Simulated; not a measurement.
Crystal: NiPt.

```
Pt Ni
1.0
     2.70994    0.00000    0.00000
     0.00000    2.70994    0.00000
     0.00000    0.00000    3.57832
Pt Ni
1 1
Cartesian
  0.0000 0.0000 0.0000
  1.3550 1.3550 1.7892
```

The cell comes from a database or a generator and needn't be the stable form of this composition.

Base run:

```yaml
Program: an electronic-structure code
Functional: r2SCAN
Potentials_or_basis: all-electron LAPW, scalar-relativistic
Cutoff: 291 eV
Density_cutoff: 1165 eV
Basis_error_allowed: 0.001 eV/atom
k_mesh: 10 × 10 × 8
Occupations: fermi-dirac, width 0.05 eV
Spin: collinear spin, ferromagnetic start
Starting_moments: "[0.0, 1.0] μB"
```

Its results: pressure 0.0 GPa; net moment 1.37 μB per cell; site moments Pt +0.42; Ni +1.01 μB.

The run is repeated on the same cell with these changes: functional from r2SCAN to PBEsol; k mesh from 10 × 10 × 8 to 8 × 8 × 6. What comes out?

Pressure -5.3 GPa; net moment 1.14 μB per cell; site moments Pt +0.37; Ni +0.79 μB.

Several settings changed at once, so the effect can't be laid on one alone.

Caveats: the k mesh is thin for a metal, which can move the energy by tens of meV per atom (some runs).

Not every run made on this cell is shown here.

Wall-clock times with 2 atoms in the input: PBEsol band structure, 42 s on 2 threads of Arm Neoverse V1; r2SCAN band structure, 2.3 min on 2 threads of Intel Xeon Platinum 8259CL (Skylake/Cascade Lake). Each time covers all that its run computed. The hosts were shared, and the program was a development build.
